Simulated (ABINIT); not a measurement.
Input of an ABINIT 10.8.3 (patched build) run:

run.abi

```
# Datasets
ndtset 2

# Pseudopotentials
pp_dirpath "./"
pseudos "Sb.GGA_PBE-JTH.xml"

# Structure
acell 3*1.0 Angstrom
rprim
     2.1595253000     1.2468025100     3.7365630000
    -2.1595253000     1.2468025100     3.7365630000
     0.0000000000    -2.4936050300     3.7365630000
ntypat 1
znucl 51
natom 2
typat 1 1
chkprim 0
chksymtnons 0
tolsym 1.0e-6
xred
   0.7661731500   0.7661731500   0.7661731500
   0.2338268500   0.2338268500   0.2338268500

# Plane-wave basis
ecut 16.0
pawecutdg 32.0
ecutsm 0.5

# Exchange and correlation
ixc -116133

# SCF cycle
nstep 80

# Output
iomode 3
prteig 0
prtebands 0
prtwf 0

# Dataset 1: electrons
kptopt1 1
ngkpt1 6 6 6
nshiftk1 1
shiftk1 0.0 0.0 0.0
nband1 19
occopt1 3
tsmear1 0.05 eV
tolvrs1 1.0e-10
prtden1 1

# Dataset 2: positron in the electrons' density
positron2 1
ixcpositron2 11
getden2 1
kptopt2 0
nkpt2 1
kpt2 0.0 0.0 0.0
nband2 1
occopt2 2
occ2 1.0
posocc2 1.0
toldfe2 1.0e-7
nline2 10
nnsclo2 2
optforces2 0
optstress2 0
prtden2 0
```

Potentials or basis: JTH PAW PBE v2.0.

Command:

```bash
$ abinit run.abi > log 2>&1
```

**Question.** Estimate the positron lifetime, core in the independent-particle model.

**Answer.** 221 ps.

**Question.** What does it give for the positron lifetime?

**Answer.** 220 ps.

**Question.** Estimate the pressure.

**Answer.** 0.0 GPa.

Forces on the atoms (eV/Å):
```
Sb   0.000  0.000 -0.005
Sb   0.000  0.000  0.005
```

Caveat: the PAW basis is incomplete for the positron; the PAW data sets were made with another functional, which shifts forces and pressure a little. Spin-orbit coupling is left out, which matters for the levels of Sb.

Cost: the ABINIT run behind this (2 atoms in its input) needed 26 s of wall time on one thread of Arm Neoverse V1. The host was shared, so the time is rough.
